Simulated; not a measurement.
Set up this calculation, as the native input.

```
Task                : relaxation of cell and atoms
Functional          : RPBE
Potentials or basis : built-in PAW
Cutoff              : 420 eV (not typed: the program's choice for these potentials)
k mesh              : 7 × 7 × 7
Occupations         : fermi-dirac, width 0.05 eV
Spin                : collinear spin, ferromagnetic start
Starting moments    : [1.0, 1.0, 1.0, 1.0, 0.0, 0.0] μB
```

CaNi2:

```
Ni Ca
1.0
     0.00000    3.56266    3.56266
     3.56266    0.00000    3.56266
     3.56266    3.56266    0.00000
Ni Ca
4 2
Direct
  0.12500 0.12500 0.62500
  0.12500 0.62500 0.12500
  0.62500 0.12500 0.12500
  0.12500 0.12500 0.12500
  0.75000 0.75000 0.75000
  0.50000 0.50000 0.50000
```

The cell is a database's computed one.

The input as run:

input.yaml

```yaml
crystal:
  lattice:
    - [0.0, 3.5626648874, 3.5626648874]
    - [3.5626648874, 0.0, 3.5626648874]
    - [3.5626648874, 3.5626648874, 0.0]
  atoms:
    - { symbol: Ni, position: [0.125, 0.125, 0.625], spin: 1.0 }
    - { symbol: Ni, position: [0.125, 0.625, 0.125], spin: 1.0 }
    - { symbol: Ni, position: [0.625, 0.125, 0.125], spin: 1.0 }
    - { symbol: Ni, position: [0.125, 0.125, 0.125], spin: 1.0 }
    - { symbol: Ca, position: [0.75, 0.75, 0.75] }
    - { symbol: Ca, position: [0.5, 0.5, 0.5] }
hamiltonian:
  xc: rpbe
  pseudopotentials: { kind: paw }
magnetization:
  spin_polarized: true
kpoints:
  mp_grid: { grid: [7, 7, 7] }
scf:
  occupations: { method: fermi_dirac, width: 0.05 }
output:
  forces: true
  stress: true
relax:
  f_tol: 0.01
  max_steps: 40
  cell: { stress_tol: 0.05 }
```

Potentials or basis: built-in PAW.

The run is started by

```console
$ dft run input.yaml --threads 2 --pin off --max-ram 5632MiB --backend cpu --events-out ev --progress --plain --runs-dir out
```

Results of the run:

```
Relaxed volume                         : 16.17 Å³/atom
Relaxed cell                           : a = 5.158 Å, b = 5.158 Å, c = 5.158 Å, α = 60.00°, β = 60.00°, γ = 60.00°
Space group after relaxing (to 0.05 Å) : Fd-3m (No. 227)
Energy gained by relaxing              : 21.6 meV/atom
Ionic steps                            : 5
Pressure after relaxing                : 0.0 GPa
Net moment                             : 0.00 μB per cell
Absolute moment                        : 0.00 μB per cell
```

Caveat: the plane-wave basis is chosen anew once the cell has moved, so the energies of steps on either side of that aren't comparable; the PAW data sets come from PBE, with cores solved anew for the run's functional, which leaves a small shift of forces and pressure; the starting moments weren't kept.

Wall time 100 s on 2 threads of Intel(R) Xeon(R) Processor @ 2.50GHz (Skylake/Cascade Lake), on a shared host, peak memory 0.54 GiB.
